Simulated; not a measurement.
Input and command of a plane-wave DFT calculation:

```yaml
crystal:
  lattice:
    - [3.015, 0.0, 0.0]
    - [0.0, 3.015, 0.0]
    - [0.0, 0.0, 3.015]
  atoms:
    - { symbol: Ti, position: [0.4296411163, 0.4296411163, 0.4004975124], spin: 0.31 }
    - { symbol: Ni, position: [0.0, 0.0, 0.0], spin: 0.25 }
basis:
  ecutwfc: 420
kpoints:
  mp_grid: { grid: [16, 16, 16] }
hamiltonian:
  xc: pbesol
scf:
  occupations: { method: gaussian, width: 0.15 }
output:
  forces: true
  stress: true
  eigenvalues: true
  populations: true
magnetization:
  spin_polarized: true
```

```bash
dft run input.yaml --threads 1 --pin off --max-ram 2560MiB --backend cpu --events-out ev --progress --plain --runs-dir out
```

Processor: Arm Neoverse V2, 1 thread, on a host shared with other jobs.

Task: Estimate time, memory and problem size.

Result: About 3.2 min on 1 thread of Arm Neoverse V2, with other jobs on the host, peak memory 1.4 GiB. It solves 20 bands at 1098 k points (the mesh reduced by symmetry) with about 515 plane waves, in 14 SCF iterations.
